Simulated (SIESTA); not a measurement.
The system is BaO2.

```
CELL_PARAMETERS angstrom
-1.90080 1.90080 3.38930
1.90080 -1.90080 3.38930
1.90080 1.90080 -3.38930
ATOMIC_POSITIONS crystal
Ba 0.00000 0.00000 0.00000
O 0.60930 0.60930 0.00000
O 0.39070 0.39070 0.00000
```

Base run:

* Program: SIESTA 5.4.2
* Functional: LDA
* Potentials or basis: PseudoDojo 0.4 standard (LDA files)
* Basis: DZP (energy shift 0.003 Ry; two zetas on semicore shells; d shell added on Ba)
* Grid cutoff: 800 Ry
* Energy shift: 0.003 Ry
* k mesh: 10 × 10 × 10
* Occupations: fermi-dirac, width 0.05 eV
* Spin: no spin polarisation

Its results: band gap on the k mesh 1.87 eV, direct; pressure -3.1 GPa; largest force 0.153 eV/Å.

Question: The run is repeated on the same cell with these changes: functional from LDA to PBEsol; potentials or basis from PseudoDojo 0.4 standard (LDA files) to PseudoDojo 0.4 standard (PBEsol files). What comes out?

Answer: Band gap on the k mesh 1.92 eV, direct; pressure 0.3 GPa; largest force 0.096 eV/Å.

Caveats: this set's barium file shifts pressures by up to 1 GPa against other sets; spin-orbit coupling is left out, which moves the levels of the heavy elements; the basis of atomic orbitals isn't converged, which shifts pressures, moduli and gaps.

Wall time of the runs with 3 atoms in the input: LDA band structure, 2.4 min; PBEsol band structure, 2.7 min. They ran on one thread of Intel Xeon at 2.5 GHz (Skylake/Cascade Lake). Launch command: `siesta < BaO2.fdf > BaO2.out 2>&1`. Each time covers all that its run computed. The hosts were shared with other jobs.
